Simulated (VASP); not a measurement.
Crystal: MgCu2.

```xyz
6
Lattice="0.0000 3.5105 3.5105 3.5105 0.0000 3.5105 3.5105 3.5105 0.0000" Properties=species:S:1:pos:R:3 pbc="T T T"
Mg    0.0000    0.0000    0.0000
Mg    1.7552    1.7552    1.7552
Cu    4.3881    4.3881    4.3881
Cu    4.3881    2.6329    2.6329
Cu    2.6329    2.6329    4.3881
Cu    2.6329    4.3881    2.6329
```

- Program: VASP 6.6.1
- Task: relaxation of cell and atoms
- Functional: LDA
- Potentials or basis: VASP PAW LDA potentials, release 64 (Mg, Cu)
- Cutoff: 600 eV
- k mesh: 10 × 10 × 10
- Occupations: methfessel-paxton, width 0.1 eV
- Spin: no spin polarisation

At the start: pressure -7.8 GPa; volume 14.42 Å³/atom.

Question: Where does the relaxation end?

Answer: Over 3 steps the energy falls by 29.3 meV/atom and the volume is 13.29 Å³/atom (-7.8 %); space group Fd-3m (No. 227, to 0.05 Å).

The path:
```csv
step,energy change (eV),largest force (eV/Å),pressure (GPa),volume (Å³)
1,0.0000,0.0000,-7.76,86.52
2,-0.1620,0.0000,2.54,78.06
3,-0.1759,0.0000,0.10,79.76
```

Final structure:
```xyz
6
Lattice="0.0000 3.4165 3.4165 3.4165 0.0000 3.4165 3.4165 3.4165 0.0000" Properties=species:S:1:pos:R:3 pbc="T T T"
Mg    0.0000    0.0000    0.0000
Mg    1.7082    1.7082    1.7082
Cu    4.2706    4.2706    4.2706
Cu    4.2706    2.5624    2.5624
Cu    2.5624    2.5624    4.2706
Cu    2.5624    4.2706    2.5624
```

Timing: the LDA cell relaxation behind this (6 atoms in its input) took 2.5 min of wall time on 2 MPI ranks of Intel Xeon 6975P-C (Granite Rapids). Command: `mpirun -np 2 vasp_std > vasp.out`. The host was shared with other jobs, which can slow a run.
